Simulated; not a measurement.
## CuO (Tenorite) under changes of volume

One of the cells (10.135 Å³/atom); the others are scaled copies at fixed shape and fractional positions:

```
Cu O
1.0
     2.34185   -1.71130    0.00000
     2.34185    1.71130    0.00000
    -0.85003    0.00000    5.05787
Cu O
2 2
Direct
  0.50000 0.00000 0.50000
  0.00000 0.50000 0.00000
  0.41840 0.58160 0.75000
  0.58160 0.41840 0.25000
```

```yaml
Program: an electronic-structure code
Functional: PBEsol
Potentials_or_basis: all-electron LAPW, scalar-relativistic
Cutoff: 439 eV (chosen from the basis error)
Basis_error_allowed: 0.001 eV/atom
k_mesh: 10 × 10 × 5
Occupations: fermi-dirac, width 0.05 eV
Spin: no spin polarisation
```

```tsv
volume (Å³/atom)	energy over the lowest point (meV/atom)	pressure (GPa)	largest force (eV/Å)
9.527	12.95	9.7	0.150
9.730	3.71	5.1	0.226
9.932	0.00	0.9	0.295
10.135	?	?	?
10.338	6.85	-6.0	0.416
10.540	16.39	-8.9	0.469
10.743	29.42	-11.5	0.518
```

**Question.** What does the run at 10.135 Å³/atom give?

**Answer.** Energy over the lowest point 1.23 meV/atom; pressure -2.7 GPa; largest force 0.358 eV/Å.

Worked out: A Birch-Murnaghan fit of order 3 (a polynomial in V^(-2/3)) to the other rows has its minimum at 9.98 Å³/atom with B0 = V·E''(V) = 187 GPa and B' = 4.7 at fixed shape and positions, which overstates the stiffness. It gives 1.23 meV/atom at 10.135 Å³/atom, against the run's 1.23, and -dE/dV = -2.8 GPa, against -2.7.

Energies are extrapolated to zero smearing.

Caveats: the run has no spin polarisation.

Timing: 7 timed runs behind this (PBEsol single point; inputs of 4 atoms) took 39 to 45 s of wall time each (median 41 s), on 2 threads of Arm Neoverse V2. Launch command: `dft run input.yaml --threads 2 --pin off --max-ram 8192MiB --backend cpu --events-out ev --progress --plain --runs-dir out`. The hosts were shared, and the program was a development build.
